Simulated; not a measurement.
Input

```yaml
crystal:
  lattice:
    - [-2.6125, 2.6125, 2.6125]
    - [2.6125, -2.6125, 2.6125]
    - [2.6125, 2.6125, -2.6125]
  atoms:
    - { symbol: K, position: [0.0, 0.0, 0.0] }
hamiltonian:
  xc: revpbe
  pseudopotentials:
    kind: paw
    paw:
      K: "pseudopotentials/K.paw"
basis:
  ecutwfc: 420
  fft_grid_basis: typed
kpoints:
  mp_grid: { grid: [9, 9, 9], shift: [0, 0, 0] }
magnetization:
  spin_polarized: false
scf:
  occupations: { method: fermi_dirac, width: 0.1 }
relax:
  max_steps: 60
  f_tol: 0.01
  cell: {}
```

and its output:

```
Engine: dft, aarch64-unknown-linux-gnu
Pseudopotentials: kind: paw
Pseudopotential: K, paw, valence charge 9, recommended cutoff 420 eV (normal) 
Functional definition: revPBE
  parameter kappa = 1.245
  parameter beta = 0.06672455060314922
  exchange = pbe_x(kappa = kappa, mu = beta*pi^2/3)
  correlation = pbe_c(beta = beta)
Crystal: 1 atoms, lattice volume = 71.323 Å³
Basis set: ecut = 420 eV, 1433 PW (Γ), exchange–correlation on 64×64×64 points (8 copies of the dense FFT grid, shifted against one another)
Bands: 9, of which v1, the nominal top of the filled ones, is band 5 counted from 1 (4 counted from 0)
Symmetry: 48 space group operations
Space group: Im-3m (ITA 229), of the structure as read, at distance tolerance 4.1e-5 Å
k-points: 35 of 729
Non-local potential: K, projectors of the file, l = 0: 3, l = 1: 2, l = 2: 2
PAW form: soft (Blöchl's): semilocal exchange-correlation on the pseudo side does not see the compensation charge
PAW frozen core: K, regenerated for the run's functional, and the local potential with it (the file was generated under x = pbe(κ = 0.804, μ = 0.2195149727645171), c = pbe(β = 0.06672455060314922))
PAW one-centre angular grid: K, 110 points (default); XC on 64 Gauss nodes
Initial density: superposition of atomic densities (neutral atoms: chi_scale 0, normalization atom), corrected by the library's trained network
Initial wavefunctions: pseudopotential atomic-orbital guess
Functional: x = revpbe(κ = 1.245, μ = 0.2195149727645171), c = pbe(β = 0.06672455060314922)
SCF iter   1: F=—  HF=-1540.884837 eV  |F-HF|=—  |Δ(HF+E_count)|=         —  Δρ=1.25e-3  dr2=5.06e-4  ethr=1.77e-3  ⟨swp⟩=5.2  Hψ=2291  notcnv=0
SCF iter   2: F=—  HF=-1540.884820 eV  |F-HF|=—  |Δ(HF+E_count)|=   1.72e-5  Δρ=7.22e-4  dr2=2.48e-4  ethr=5.62e-6  ⟨swp⟩=2.6  Hψ=754  notcnv=0
SCF iter   3: F=—  HF=-1540.885033 eV  |F-HF|=—  |Δ(HF+E_count)|=   2.13e-4  Δρ=2.61e-4  dr2=2.91e-5  ethr=2.76e-6  ⟨swp⟩=2.0  Hψ=471  notcnv=0
SCF iter   4: F=—  HF=-1540.885025 eV  |F-HF|=—  |Δ(HF+E_count)|=   7.94e-6  Δρ=1.13e-4  dr2=5.07e-6  ethr=3.23e-7  ⟨swp⟩=2.0  Hψ=439  notcnv=0
SCF iter   5: F=—  HF=-1540.885025 eV  |F-HF|=—  |Δ(HF+E_count)|=   4.96e-7  Δρ=2.45e-5  dr2=3.55e-7  ethr=5.64e-8  ⟨swp⟩=2.1  Hψ=461  notcnv=0
SCF iter   6: F=-1540.885025 eV  HF=-1540.885025 eV  |F-HF|=3.66e-9  |Δ(HF+E_count)|=   1.69e-8  Δρ=3.28e-6  dr2=7.17e-9  ethr=1.11e-9  ⟨swp⟩=4.0  Hψ=905  notcnv=0
SCF 1 converged in 6 iterations: F = -1540.885025 eV  dr2 = 7.17e-9
relax step   1: F+E_penalty+E_count = -1540.88502513 eV  Δ(F+E_penalty+E_count) = +0.000e0 eV  max|allowed force component| = 0.000e0 eV/Å  Δτ_max = 0.0000 Å  P = +0.427 GPa  Ω = 71.323 Å³  (6 SCF iters, dr2 threshold 1.00e-7 eV, accepted)
...
SCF iter   5: F=-1540.895330 eV  HF=-1540.895330 eV  |F-HF|=4.55e-13  |Δ(HF+E_count)|=   1.10e-9  Δρ=1.39e-7  dr2=7.37e-12  ethr=1.00e-12  ⟨swp⟩=3.5  Hψ=1283  notcnv=0
SCF 4 converged in 5 iterations: F = -1540.895330 eV  dr2 = 7.37e-12
relax step   4: F+E_penalty+E_count = -1540.89533036 eV  Δ(F+E_penalty+E_count) = -1.305e-4 eV  max|allowed force component| = 0.000e0 eV/Å  Δτ_max = 0.0000 Å  P = +0.005 GPa  Ω = 79.674 Å³  energy of the carried Pulay correction = -2.992e-5 eV  (5 SCF iters, accepted)
Initial wavefunctions: pseudopotential atomic-orbital guess (no wavefunctions were taken with the density)
iter 1 solved again at ethr=3.08e-7 eV; its pass at ethr=3.10e-3 eV (dr2=2.77e-5 eV) is discarded
SCF iter   1: F=—  HF=-1540.895359 eV  |F-HF|=—  |Δ(HF+E_count)|=         —  Δρ=2.14e-5  dr2=3.63e-8  ethr=3.08e-7  ⟨swp⟩=2.9  Hψ=3232  notcnv=0
SCF iter   2: F=—  HF=-1540.895361 eV  |F-HF|=—  |Δ(HF+E_count)|=   2.45e-6  Δρ=1.11e-5  dr2=9.74e-9  ethr=4.03e-10  ⟨swp⟩=2.3  Hψ=485  notcnv=0
SCF iter   3: F=—  HF=-1540.895362 eV  |F-HF|=—  |Δ(HF+E_count)|=   7.70e-7  Δρ=5.45e-7  dr2=1.57e-10  ethr=1.08e-10  ⟨swp⟩=2.0  Hψ=488  notcnv=0
SCF iter   4: F=—  HF=-1540.895362 eV  |F-HF|=—  |Δ(HF+E_count)|=  7.62e-11  Δρ=3.96e-7  dr2=6.70e-11  ethr=1.74e-12  ⟨swp⟩=2.0  Hψ=473  notcnv=0
SCF iter   5: F=-1540.895362 eV  HF=-1540.895362 eV  |F-HF|=2.73e-12  |Δ(HF+E_count)|=  2.96e-12  Δρ=1.28e-7  dr2=8.37e-12  ethr=1.00e-12  ⟨swp⟩=2.9  Hψ=1105  notcnv=0
SCF 5 converged in 5 iterations: F = -1540.895362 eV  dr2 = 8.37e-12
relax step   5: F+E_penalty+E_count = -1540.89536209 eV  Δ(F+E_penalty+E_count) = -3.173e-5 eV  max|allowed force component| = 0.000e0 eV/Å  Δτ_max = 0.0000 Å  P = +0.005 GPa  Ω = 79.674 Å³  stress off target by 5.29e-3 GPa  SCF on the basis re-selected at this cell (its energy is not comparable with the rows above)  (5 SCF iters)
basis re-selected at this cell: Δ(F+E_penalty+E_count) = -3.173e-5 eV, ΔP = +0.000 GPa vs the last step (what re-selecting the basis moved, of the pressure what is left beyond the Pulay correction that the steps carried, after the strain that the cell walked since its last selection, with what the two solves' SCF thresholds leave and, on support functions, any second-order correction that the steps lacked; it is no measure of the basis error at this ecutwfc). This SCF's stress stands 5.29e-3 GPa from its target on what of the cell is left free (relax.cell.stress_tol is 5.00e-2 GPa) and its largest allowed force component is 0.00e0 eV/Å (relax.f_tol is 1.00e-2 eV/Å): within both
SCF converged after 5 iterations
Free energy (F): -1540.895362 eV
Harris-Foulkes:  -1540.895362 eV  (|F-HF|=2.73e-12)
Internal energy: -1540.870789 eV  (E = F + TS)
E sigma→0 (E₀):  -1540.883076 eV
Entropy (-TS):   -0.024573 eV (-24.573 meV/atom)
Fermi energy:    1.561392 eV
--- Per-component energies (eV) ---
  E_band       = -145.606928
  E_kinetic    = 252.281032
  E_local      = -771.991128  (includes V_loc(G=0)·N_el)
  E_nonlocal   = 12.233763
  E_hartree    = 276.756049
  E_xc         = -134.321290
  E_vxc        = -163.223916  (∫ρ·V_xc dr)
  E_paw        = -784.320642  (= ΣΔE_a)
  E_vpaw       = -28.418795  (= ΣTr[D̂ρ^β])
  E_aug_tail   = -0.000003  (compensation charges beyond the density's cutoff)
  E_ewald      = -391.472474
  E_core_change = -0.036095  (= ΣΔE_core)
  E_smearing   = -0.024573  (= −TS)
  E_closure    = 0.000000  (closes the sum)
  Σ components = -1540.895362   (vs F -1540.895362, Δ=0.00e0)
--- Forces (eV/Å), atoms counted from 1 ---
  atom   1  K     -0.00000000     0.00000000    -0.00000000
  max |Σ_I F_I| component: 1.81e-31 eV/Å
--- Stress (GPa, compression-positive) ---
        0.005288      -0.000000      -0.000000
        0.000000       0.005288      -0.000000
        0.000000       0.000000       0.005288
  P = ⅓ Tr σ = 0.0053 GPa (0.053 kbar)
--- Relaxed structure (4 steps of the walk, 4 accepted, 1 SCFs on fresh bases) ---
  F+E_penalty+E_count = -1540.89536209 eV   max|allowed force component| = 0.000e0 eV/Å   (the final SCF, on the basis selected at the relaxed cell)
  cell:  # Å, volume = 79.6740 Å³
    - [-2.710725317290643, 2.710725317290643, 2.710725317290643]
    - [2.710725317290643, -2.710725317290643, 2.710725317290643]
    - [2.710725317290643, 2.710725317290643, -2.710725317290643]
  atoms:
    - { symbol: K, position: [0.0, 0.0, 0.0] }
```

A run of the revPBE relaxation behind this took 3.1 s on 4 threads (processor not recorded). The program was a development build.
